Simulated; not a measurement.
Space group Fd-3m:1 (No. 227). a = 7.619 Å, b = 7.619 Å, c = 7.619 Å, α = 90.00°, β = 90.00°, γ = 90.00°
| atom | site | symmetry | x | y | z |
| --- | --- | --- | --- | --- | --- |
| Hf | 8a | -43m | 0.5000 | 0.0000 | 0.5000 |
| W | 16d | .-3m | 0.1250 | 0.6250 | 0.1250 |

Equation of state of this HfW2 structure (not necessarily the ground state), with shape and atoms relaxed at each volume where symmetry leaves them free. It has no gap at any of these volumes. Method: DFT PBE, scalar-relativistic, plane waves, PAW.

Settings: cutoff 420 eV, Γ-centred mesh 8×8×8 on the computed 6-atom cell, Gaussian smearing of 0.10 eV; no spin polarisation.

```csv
V (Å³/atom),E − E(largest V) (meV/atom),P (GPa)
16.215,114.34,35.86
16.768,10.41,24.78
17.321,-58.21,15.28
17.874,-96.46,7.09
18.427,-108.44,0.00
18.979,-97.63,-6.15
19.532,-67.00,-11.46
20.269,0.00,-17.39
```

Question: Fit a third-order Birch–Murnaghan equation to E(V).

Answer: V0 = 18.43 Å³/atom, B0 = 220 GPa, B0' = 3.8.

Spin-orbit coupling is left out, which matters for the bands of heavy elements.

Cost: 8 runs of about 4.6 core-minutes in all, on Arm Neoverse N1 (shared hosts).